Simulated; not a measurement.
## What DFT gives for RhO2

```
O Rh
1.0
     4.46571    0.00000    0.00000
     0.00000    4.46571    0.00000
     0.00000    0.00000    3.07397
O Rh
4 2
Direct
  0.30700 0.30700 0.00000
  0.19300 0.80700 0.50000
  0.69300 0.69300 0.00000
  0.80700 0.19300 0.50000
  0.00000 0.00000 0.00000
  0.50000 0.50000 0.50000
```

Single point with PBE, no spin polarisation. Cutoff 420 eV, PAW datasets, 8×8×11 Γ-centred k mesh, fermi-dirac filling (width 0.1 eV).

(1) What happens at the Fermi level?

(2) Describe some of the short contacts.

(3) Where is the largest force?

(4) Is it stable against the elements?

(5) Is the cell too large or too small?

(6) Give the Bader charges.

Origin: a database entry at a rescaled volume. Caveats: many states at the Fermi level without spin polarisation, so a magnetic state may lie lower; atoms or cell far from equilibrium.

## Answers

(1) It is a metal, with about 3.9 states/eV a cell as the mean within 0.25 eV of the Fermi level, mostly Rh d (49 %) and O p (49 %).

(2) O–Rh at 1.94 Å: least valence density 0.91 e/Å³ and ELF 0.23 there. These are pseudo-fields; inside the PAW spheres they differ from the all-electron ones.

(3) The largest is on O1 (and as large on other atoms): 0.10 eV/Å, components (-0.07, -0.07, 0.00). It makes 0° with the line to a nearest neighbour, Rh5 at 1.94 Å, pointing towards it.

(4) -0.79 eV an atom against the elements' usual phases (free molecules for gases, crystals otherwise, with no correction for O₂ or N₂), so it is bound against them; other compounds may still compete. Relaxing would lower it.

(5) The pressure is 10.5 GPa (compression positive), so with the atoms held at these fractions the cell would first expand. The principal stresses 9.7, 9.7, 12.0 GPa differ, so its shape would change too.

(6) Bader charges in e: Rh +1.63, O -0.81. In the mean Rh gives up most and O takes most.

Run time: the run behind this (6 atoms in its input) took 35 s of wall time on one thread (processor not recorded). The program was a development build.
